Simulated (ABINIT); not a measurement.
Runs of ABINIT 10.8.3 (patched build) on InAs. Symmetry: P6_3mc, No. 186, hexagonal system. The conventional cell has a = 4.311 Å, b = 4.311 Å, c = 7.089 Å, α = 90.00°, β = 90.00°, γ = 120.00°. Around In (site symmetry 3m) lie 4 As at 2.64 to 2.65 Å. As (site symmetry 3m) has 4 In at 2.64 to 2.65 Å as nearest neighbours. Measurements of this composition are mostly on another form, of space group No. 216.

```tsv
task	level	potentials or basis	k mesh	cutoff (eV)	fine-grid cutoff	mesh quality	gap on the mesh (eV)	pressure (GPa)	largest force (eV/Å)
band structure	LDA	JTH PAW LDA v2.0 sp	7 × 7 × 4	408	816.342 eV	not flagged	none	-1.3	-
band structure	BP86	JTH PAW PBE v2.0 sp	7 × 7 × 4	408	816.342 eV	not flagged	none	-	0.02
band structure	LDA-VWN	JTH PAW LDA v2.0 sp	7 × 7 × 4	408	816.342 eV	not flagged	none	-1.3	-
band structure	PW91	JTH PAW PBE v2.0 sp	7 × 7 × 4	408	816.342 eV	not flagged	none	-	0.01
band structure	RPBE	JTH PAW PBE v2.0 sp	7 × 7 × 4	408	816.342 eV	not flagged	none	-	0.01
band structure	LDA-Teter	JTH PAW LDA v2.0 sp	7 × 7 × 4	408	816.342 eV	not flagged	none	-1.2	-
single point	LDA	JTH PAW LDA v2.0	9 × 9 × 5	463	925.187 eV	not flagged	none	-	-
single point	LDA	JTH PAW LDA v2.0	4 × 4 × 2	463	925.187 eV	coarse	none	-	(a)
```

Alike in all rows: no spin polarisation; cell as given; smearing fermi-dirac 0.05 eV.

Question: Fill in the values left out.

Answer: (a) 0.05.

Caveats: some runs use coarse meshes; this crystal is a semiconductor, whose small gap the functional closes, so the metal is an error of the method; spin-orbit coupling is left out, which moves the levels of the heavy elements (some runs); this set keeps more shells in the core, which shifts pressures and gaps (some runs); the atomic spheres overlap (some runs); the PAW data sets were made with another functional, which shifts forces and pressure a little (some runs).

A k mesh can miss the band edges, and the runs leave out spin-orbit coupling on As, In.

A gap of «none» marks a metal or a gap under the smearing width.

The runs don't all hold the same shells in valence.

Runs at the PBE level aren't shown here.

Wall times with 4 atoms in the input: LDA-Teter band structure, 52 s; RPBE band structure, 53 s; LDA-VWN band structure, 56 s; BP86 band structure, 58 s; PW91 band structure, 60 s; LDA band structure, 69 s; LDA single point (2 runs), 20 s to 2.4 min each. They ran on one thread of Arm Neoverse V1 or Arm Neoverse V2. Launch command: `abinit run.abi > log 2>&1`. This isn't a like-for-like benchmark. The hosts were shared with other jobs, which can slow a run.
